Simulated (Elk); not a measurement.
# Deep levels in Rb

```
CELL_PARAMETERS angstrom
-2.53413 2.53413 3.72485
2.53413 -2.53413 3.72485
2.53413 2.53413 -3.72485
ATOMIC_POSITIONS crystal
Rb 0.00000 0.00000 0.00000
```

Conventional cell: a = 5.068 Å, b = 5.068 Å, c = 7.450 Å, α = 90.00°, β = 90.00°, γ = 90.00°.

Structure from Materials Project entry mp-975519 (possibly hypothetical), not relaxed further.

Theory: Elk 11.2.3 with local patches, DFT, PBE, all-electron APW+lo, Dirac cores, scalar-relativistic bands.

The runs use a Γ-centred 8×8×8 k mesh, Fermi–Dirac smearing of 0.0272 eV, R·Kmax = 8 on the mean sphere radius, lmax = 10, no spin polarisation; local orbitals for empty d or f shells were added to the species files; no run of a second program bears this one out, and levels, gaps and moments can depend on Elk's basis and start.

Levels are Kohn–Sham eigenvalues in eV below the Fermi level. Cores are solved by the Dirac equation on point nuclei, without Breit or QED terms; the bands are scalar-relativistic. These are initial-state values: measured binding energies are usually larger (except deep s levels of the heaviest atoms), while splittings and shifts carry over better.

List the core levels of Rb.

1s 15025.1, 2s 2004.2, 2p1/2 1817.43, 2p3/2 1756.65, 3s 294.84, 3p1/2 227.95, 3p3/2 218.82, 3d3/2 101.82, 3d5/2 100.27.

What are the spin–orbit splittings of the core shells of Rb?

2p 60.8 eV, 3p 9.1 eV, 3d 1.5 eV.

Time and hardware: the Elk run behind this took 3.3 min on one thread of Arm Neoverse N1. Launch command: `OMP_NUM_THREADS=1 elk`. The host was shared with other jobs, which can slow a run.
